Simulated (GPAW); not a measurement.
The system is Ti3Al.

```xyz
4
Lattice="0.0000 3.2318 3.2318 3.2318 0.0000 3.2318 3.2318 3.2318 0.0000" Properties=species:S:1:pos:R:3 pbc="T T T"
Ti    0.0000    0.0000    0.0000
Ti    1.6159    1.6159    1.6159
Ti    4.8477    4.8477    4.8477
Al    3.2318    3.2318    3.2318
```

The cell comes from a database or a generator and needn't be the stable form of this composition.

```yaml
Program: GPAW 26.7.0
Task: relaxation of cell and atoms
Functional: PBEsol
Dispersion: D4
Potentials_or_basis: PAW data sets generated in the run's folder for this functional
Cutoff: 600 eV
Basis: pw
k_mesh: 7 × 7 × 7
Occupations: fermi-dirac, width 0.05 eV
Spin: no spin polarisation
```

At the start: pressure -6.4 GPa; volume 16.88 Å³/atom.

Q: How do energy, volume and symmetry change on relaxing?

A: Over 4 steps the energy falls by 15.7 meV/atom and the volume is 15.95 Å³/atom (-5.5 %); space group Fm-3m (No. 225, to 0.05 Å).

Step by step:
| step | energy change (eV) | largest force (eV/Å) | pressure (GPa) | volume (Å³) |
| --- | --- | --- | --- | --- |
| 1 | 0.0000 | 0.0000 | -6.35 | 67.51 |
| 2 | -0.0163 | 0.0000 | -5.63 | 67.03 |
| 3 | -0.0617 | 0.0000 | 0.33 | 63.62 |
| 4 | -0.0627 | 0.0000 | -0.01 | 63.79 |

Final structure:
```yaml
crystal:
  lattice:
    - [0.00000, 3.17133, 3.17133]
    - [3.17133, 0.00000, 3.17133]
    - [3.17133, 3.17133, 0.00000]
  atoms:
    - { symbol: Ti, position: [0.00000, 0.00000, 0.00000] }
    - { symbol: Ti, position: [0.25000, 0.25000, 0.25000] }
    - { symbol: Ti, position: [0.75000, 0.75000, 0.75000] }
    - { symbol: Al, position: [0.50000, 0.50000, 0.50000] }
```

Caveat: the real-space grid changes only in steps as the cell moves; pairwise dispersion overbinds metals, which lowers pressure and volume.

The PBEsol+D4 cell relaxation behind this (4 atoms in its input) took 5.9 min of wall time on one thread of Arm Neoverse V1. The host was shared, so the time is rough.
